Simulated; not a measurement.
# Point defect: V on a W site in WS$_{2}$

The calculation used DFT PBE+D3(BJ), scalar-relativistic, plane waves, PAW. (420 eV cutoff, 2×2×2 k-mesh, Gaussian smearing of 0.01 eV, collinear spin)

Host crystal, relaxed:

```
CELL_PARAMETERS angstrom
3.15972 0.00000 0.00000
-1.57986 2.73639 0.00000
0.00000 0.00000 16.93947
ATOMIC_POSITIONS crystal
W 0.33333 0.66667 0.00000
S 0.66667 0.33333 0.90696
S 0.66667 0.33333 0.09304
```

Supercell of 36 atoms, rows in host cell vectors: -2 -4 0; 4 2 0; 0 0 1. Atoms relax at the host's cell from a start displaced at random by 0.05 Å near the defect, so other minima may exist. The cell is small, so energies carry finite-size errors of tenths of an eV. The host's Kohn–Sham gap is 1.92 eV. Atoms are taken from and returned to the elements' standard states.

Spin-orbit coupling is left out, which matters for the bands and energies of heavy elements. Starting moments were lost in some runs.

Defect: V on a W site at (0.333, 0.667, 0.000) of the host cell.

Task: What is the formation energy of the neutral defect?

Result: 0.08 eV.

Task: Does the neutral defect carry a moment, and how do its surroundings relax?

Result: It adds no moment. The nearest neighbours before are 6 S at 2.41 Å; after relaxation the atoms near the site are 6 S at 2.36 Å; the largest move is 0.05 Å.

Wall-clock times, where recorded: PBE+D3(BJ) cell relaxation, 6.8 s on one thread (processor not recorded); PBE+D3(BJ) single point (36 atoms), 15 s on 4 threads of AMD EPYC 9R45 (Zen 5); PBE+D3(BJ) relaxation (3 runs, 36 atoms), 3.8 to 4.6 min each on 4 threads of AMD EPYC 9R45 (Zen 5). Each time covers all that its run computed. Some machines were shared, and the program was a development build.
